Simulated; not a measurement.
Band structure of NbRh

```
Nb Rh
1.0
     2.84200    0.00000    0.00000
     0.00000    2.84200    0.00000
     0.00000    0.00000    3.80900
Nb Rh
1 1
Direct
  0.00000 0.00000 0.00000
  0.50000 0.50000 0.50000
```

Atom numbers follow the list: Nb1, Rh2.

Conventional cell: a = 2.842 Å, b = 2.842 Å, c = 3.809 Å, α = 90.00°, β = 90.00°, γ = 90.00°. Nb (atom 1) has 8 Rh at 2.77 Å and 4 Nb at 2.84 Å as nearest neighbours. Rh (atom 2) has 8 Nb at 2.77 Å and 4 Rh at 2.84 Å as nearest neighbours.

The geometry is COD entry 2310202, unchecked; take it as a test cell.

Theory: DFT, PBE, all-electron LAPW, scalar-relativistic.

Numerical set-up: a Γ-centred 14×14×11 k mesh, Fermi–Dirac smearing of 0.05 eV, basis error target 1 meV/atom, no spin polarisation.

Points in fractions of the reciprocal vectors of this cell: Γ (0, 0, 0), X (0, 0.5, 0), M (0.5, 0.5, 0), Z (0, 0, 0.5), R (0, 0.5, 0.5), A (0.5, 0.5, 0.5). The path joins them by straight lines in the order Γ–X–M–Γ–Z–R–A–Z–X; legs that retrace an earlier one aren't tabulated. Energies are in eV from the Fermi level.

(1) Is there a gap?

(2) List the levels between -8 and 3 eV at the symmetry points.

Answers

(1) none: bands cross the Fermi level, a metal.

(2) 
Γ: -7.08, -5.51, -5.02, -2.28 (×2), -0.94, -0.71, 1.19
X: -3.85, -3.18, -3.10, -2.97, -1.83, -1.60, -1.46, -1.32, 1.24, 2.59, 2.80
M: -5.56, -5.38, -4.92 (×2), 0.54, 1.39
Z: -4.81, -4.35, -4.10, -2.47, -1.54 (×2), -1.48, -0.54, 1.31, 1.91 (×2)
R: -5.30, -5.07, -2.55, -2.41, -2.40, -0.42, 1.01, 1.09, 1.62
A: -4.11, -3.51, -3.19 (×2), -1.93 (×2), -1.31, 0.55, 2.74

Timing: the run behind this (2 atoms in its input) needed 81 s of wall time on one thread of Arm Neoverse V1, with a peak memory of 0.77 GiB. The command was `dft run input.yaml --threads 1 --pin off --max-ram 2048MiB --backend cpu --events-out ev --progress --plain --runs-dir out`. The host was shared with other jobs. The program was a development build.
